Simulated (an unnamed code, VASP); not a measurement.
# GaAs: VASP beside the unnamed code

The input INCAR:

```
SYSTEM = GaAs
  PREC = Accurate
  ENCUT = 600
  EDIFF = 1E-6
  ISMEAR = -1
  SIGMA = 0.05
  LREAL = .False.
  LASPH = .True.
  NELM = 80
  ALGO = Fast
  ISIF = 3
  LWAVE = .False.
  LCHARG = .False.
  GGA = RE
  IBRION = 2
  NSW = 40
  EDIFFG = -0.005
```

KPOINTS

```
Automatic mesh
0
Gamma
  8 8 4
  0 0 0
```

Contents of POSCAR:

```
GaAs
1.0
    3.9935904432      0.0000000000      0.0000000000
   -1.9967952216      3.4585507761      0.0000000000
    0.0000000000      0.0000000000      6.5861091900
As Ga
2 2
Direct
    0.6666666667      0.3333333333      0.8740159000
    0.3333333333      0.6666666667      0.3740159000
    0.6666666667      0.3333333333      0.4999841000
    0.3333333333      0.6666666667      0.9999841000
```

The input input.yaml:

```yaml
crystal:
  lattice:
    - [3.9935904432, 0.0, 0.0]
    - [-1.9967952216, 3.4585507761, 0.0]
    - [0.0, 0.0, 6.58610919]
  atoms:
    - { symbol: As, position: [0.6666666667, 0.3333333333, 0.8740159] }
    - { symbol: As, position: [0.3333333333, 0.6666666667, 0.3740159] }
    - { symbol: Ga, position: [0.6666666667, 0.3333333333, 0.4999841] }
    - { symbol: Ga, position: [0.3333333333, 0.6666666667, 0.9999841] }
hamiltonian:
  xc: revpbe
  pseudopotentials: { kind: paw }
kpoints:
  mp_grid: { grid: [8, 8, 4] }
scf:
  occupations: { method: fermi_dirac, width: 0.05 }
output:
  forces: true
  stress: true
relax:
  f_tol: 0.01
  max_steps: 40
  cell: { stress_tol: 0.05 }
```

Measurements of this composition are mostly on another form, of space group No. 216.

Alike in both runs: task relaxation of cell and atoms; functional revPBE; k mesh 8 × 8 × 4; occupations fermi-dirac, width 0.05 eV; no spin polarisation.

|  | VASP | unnamed code |
| --- | --- | --- |
| version | VASP 6.6.1 | unnamed code |
| potentials or method | VASP PAW PBE potentials, release 64 (As, Ga_d) | unnamed-code PAW |
| plane-wave cutoff (eV) | 600 | 420 |
| valence electrons in the cell | 36 | 56 |

```csv
,VASP,unnamed code,unnamed code less VASP
relaxed volume (Å³/atom),24.28,24.23,-0.051
relaxed cell length with the largest relative difference (Å),6.728,6.721,-0.0067
energy change over the relaxation (meV/atom),-19,-18,+1.3
```

The two sets of potentials don't hold the same shells in valence.

Caveats: the PAW data sets were made with another functional, which shifts forces and pressure a little (VASP); the plane-wave basis is chosen anew once the cell has moved, so the energies of steps on either side of that aren't comparable (unnamed code); the PAW data sets come from PBE, with cores solved anew for the run's functional, which leaves a small shift of forces and pressure (unnamed code). A hybrid or GW would open this gap; revPBE tends to underestimate it.

How long it took:

- unnamed code: 45 s of wall time on 2 threads of an Intel Xeon at 2.5 GHz (Skylake/Cascade Lake), started by `dft run input.yaml --threads 2 --pin off --max-ram 5632MiB --backend cpu --events-out ev --progress --plain --runs-dir out`.

Each time is that of a single run on a shared host, so it is rough. The unnamed code's time covers its whole relaxation, of 5 steps. The unnamed code was a development build.
